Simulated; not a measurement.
**How much do the gradients of Na₃AgO₂ depend on the method?**

Cell: an entry of the Crystallography Open Database (COD), ions relaxed with PBE at fixed cell.

```cif
data_Na3AgO2
_symmetry_space_group_name_H-M 'Ibam'
_symmetry_Int_Tables_number 72
_cell_length_a 5.4630
_cell_length_b 10.9260
_cell_length_c 5.9260
_cell_angle_alpha 90.000
_cell_angle_beta 90.000
_cell_angle_gamma 90.000
loop_
_atom_site_label
_atom_site_type_symbol
_atom_site_symmetry_multiplicity
_atom_site_Wyckoff_symbol
_atom_site_fract_x
_atom_site_fract_y
_atom_site_fract_z
Na1 Na 4 b 0.5000 0.0000 0.2500
Na3 Na 8 g 0.0000 0.2394 0.2500
Ag Ag 4 c 0.0000 0.0000 0.0000
O O 8 j 0.2740 0.1353 0.0000
```

One atom of each set is listed; the run and its k-mesh use a cell of 12 atoms with edges of 6.79, 6.79, 6.79 Å.

First run. The numbers come from a DFT calculation (PBE, plane waves and PAW, scalar-relativistic, 420 eV cutoff, Γ-centred 6×6×6 k-points, Fermi–Dirac smearing 0.02 eV).

```csv
site,V_zz (10²¹ V/m²),η
Na1,0.16,0.65
Na3,0.46,0.94
Ag,-17.65,0.67
O,7.48,0.07
```

Second run. The same atoms and settings, except that the functional is r2SCAN and the cutoff is 500 eV.

(1) What does the second run give?

## Answers

(1) 

```csv
site,V_zz,η,change of V_zz
Na1,-0.17,0.02,–
Na3,-0.51,0.78,–
Ag,-21.7,0.56,-4.06
O,7.40,0.07,-0.08
```

The largest change of V_zz along a kept axis is on Ag, from -17.65 to -21.7. In per cent, |V_zz| changes by +23 on Ag, -1 on O (all sites that start above 0.5). On Na3, Na1 the largest principal value lies along another axis in the second run, so the two V_zz can't be compared directly.

For the first run: Without spin–orbit coupling (the program notes it for Ag) the gradients can shift by some per cent, and by up to a factor of two, as the program warns.
For the second run: Without spin–orbit coupling (the program notes it for Ag) the gradients can shift by some per cent, and by up to a factor of two, as the program warns.

Cost: of two timed runs behind this (inputs of 12 atoms), the shorter took 90 s of wall time and the longer 94 s, on one thread of Arm Neoverse V1. Launch command: `dft run input.yaml --threads 1 --pin off --max-ram 3072MiB --backend cpu --events-out ev --progress --plain --runs-dir out`. The hosts were shared, so the times are rough. The program was a development build.
